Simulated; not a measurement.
## GdMg$_{2}$: checking an input

System: GdMg$_{2}$, a measured crystal structure (space group Fd-3m); the cell holds 6 atoms. Source: COD entry 1522432, which need not be the ambient phase.

Level of theory: DFT, PBE+U, PAW, plane waves, scalar-relativistic (development build ahead of 0.2.0).

```yaml
crystal:
  lattice:
    - [0.0, 4.2875, 4.2875]
    - [4.2875, 0.0, 4.2875]
    - [4.2875, 4.2875, 0.0]
  atoms:
    - { symbol: Gd, position: [0.5, 0.5, 0.5], spin: 7.0 }
    - { symbol: Gd, position: [0.75, 0.75, 0.75], spin: 7.0 }
    - { symbol: Mg, position: [0.125, 0.125, 0.125] }
    - { symbol: Mg, position: [0.625, 0.125, 0.125] }
    - { symbol: Mg, position: [0.125, 0.125, 0.625] }
    - { symbol: Mg, position: [0.125, 0.625, 0.125] }
magnetization:
  spin_polarized: true
hamiltonian:
  xc: pbe
  pseudopotentials: { kind: paw }
  hubbard: { sites: [{ species: Gd, l: f, u_eff: 5.7 }] }
basis:
  ecutwfc: 420
kpoints:
  mp_grid: { grid: [6, 6, 6] }
scf:
  occupations: { method: fermi_dirac, width: 0.05 }
  lower_state_search: "off"
  n_extra_bands: 1
  max_iter: 80
output:
  forces: true
  stress: true
```

Only one magnetic start was run, with no search, so the state need not be the lowest.

The run was started with:
```sh
dft run input.yaml --threads 2 --pin off --max-ram 5120MiB --backend cpu --events-out ev --progress --plain --runs-dir out
```

Machine: 2 threads of Arm Neoverse V1, on a shared host.

Problem. Does the program run this input?

Solution. No, it refuses it: inconsistent input (scf.n_extra_bands): n_bands = 39 cannot host the net starting moment |Σ_I m_I| = 14.0000 μB: with N_el = 76 the majority spin channel must hold (N_el + |M|)/2 = 45.0000 electrons at no more than one per band — at least 45 bands (39 bands cap the reachable moment at 2·n_bands − N_el = 2.0000 μB) [...]

Problem. What has to change?

Solution. The setting at fault is “1 band beyond the filled ones”: with Fermi–Dirac smearing of 0.05 eV and the automatic number of bands the same cell converges in 14 iterations, ferromagnetic, site moments Gd1 7.52, Gd2 7.52 μB, total 16.14 μB per cell, no gap on the k-mesh. Changes that cure it: 12 bands beyond the filled ones (14 iterations).
